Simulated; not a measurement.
# NbIr: band structure with PBEsol

The system is NbIr.

```
Ir Nb
1.0
     2.85035    0.00000    0.00000
     0.00000    2.85035    0.00000
     0.00000    0.00000    3.86100
Ir Nb
1 1
Direct
  0.00000 0.00000 0.00000
  0.50000 0.50000 0.50000
```

```yaml
Program: an electronic-structure code
Task: band structure
Functional: PBEsol
Potentials_or_basis: built-in PAW
Cutoff: "420 eV (not typed: the program's choice for these potentials)"
k_mesh: 9 × 9 × 7
Occupations: fermi-dirac, width 0.05 eV
Spin: no spin polarisation
Path: "[[\"G\", \"X\", \"M\", \"G\", \"Z\", \"R\", \"A\", \"Z\"], [\"X\", \"R\"], [\"M\", \"A\"]]"
Points_for_each_segment_of_the_path: 14
```

```
Pressure               : -2.4 GPa
Band gap on the k mesh : none (metal or under the smearing width)
```

Stress tensor (GPa, compression positive):
```
-3.12  0.00  0.00
 0.00 -3.12  0.00
 0.00  0.00 -0.85
```

Levels at the corners of the path, in eV from the Fermi level:
| point | band 11 | band 12 | band 13 | band 14 | band 15 | band 16 | band 17 | band 18 | band 19 | band 20 |
| --- | --- | --- | --- | --- | --- | --- | --- | --- | --- | --- |
| Γ | -5.49 | -2.25 | -2.25 | -0.93 | -0.25 | 1.54 | 3.84 | 4.48 | 4.54 | 4.54 |
| X | -3.44 | -3.25 | -1.81 | -1.76 | -1.55 | -1.01 | 1.18 | 2.71 | 2.77 | 7.08 |
| M | -5.31 | -5.31 | 1.42 | 2.09 | 2.89 | 2.89 | 4.32 | 4.35 | 4.35 | 6.01 |
| Γ | -5.49 | -2.25 | -2.25 | -0.93 | -0.25 | 1.54 | 3.84 | 4.48 | 4.54 | 4.54 |
| Z | -4.55 | -2.48 | -1.97 | -1.32 | -1.32 | -0.02 | 0.97 | 1.81 | 1.81 | 4.00 |
| R | -2.61 | -2.59 | -2.35 | -0.43 | 0.51 | 1.28 | 1.66 | 3.60 | 4.42 | 4.54 |
| A | -3.43 | -3.43 | -2.13 | -2.13 | -1.30 | 1.43 | 2.53 | 6.02 | 6.68 | 10.33 |
| Z | -4.55 | -2.48 | -1.97 | -1.32 | -1.32 | -0.02 | 0.97 | 1.81 | 1.81 | 4.00 |
| X | -3.44 | -3.25 | -1.81 | -1.76 | -1.55 | -1.01 | 1.18 | 2.71 | 2.77 | 7.08 |
| R | -2.61 | -2.59 | -2.35 | -0.43 | 0.51 | 1.28 | 1.66 | 3.60 | 4.42 | 4.54 |
| M | -5.31 | -5.31 | 1.42 | 2.09 | 2.89 | 2.89 | 4.32 | 4.35 | 4.35 | 6.01 |
| A | -3.43 | -3.43 | -2.13 | -2.13 | -1.30 | 1.43 | 2.53 | 6.02 | 6.68 | 10.33 |

Run time: 2.2 s on 2 threads of AMD EPYC 7R43 64-Core Processor (Zen 3) (shared host), peak memory 0.38 GiB.

Caveat: spin-orbit coupling is left out, which moves the levels of the heavy elements; the PAW data sets come from PBE, with cores solved anew for the run's functional, which leaves a small shift of forces and pressure.
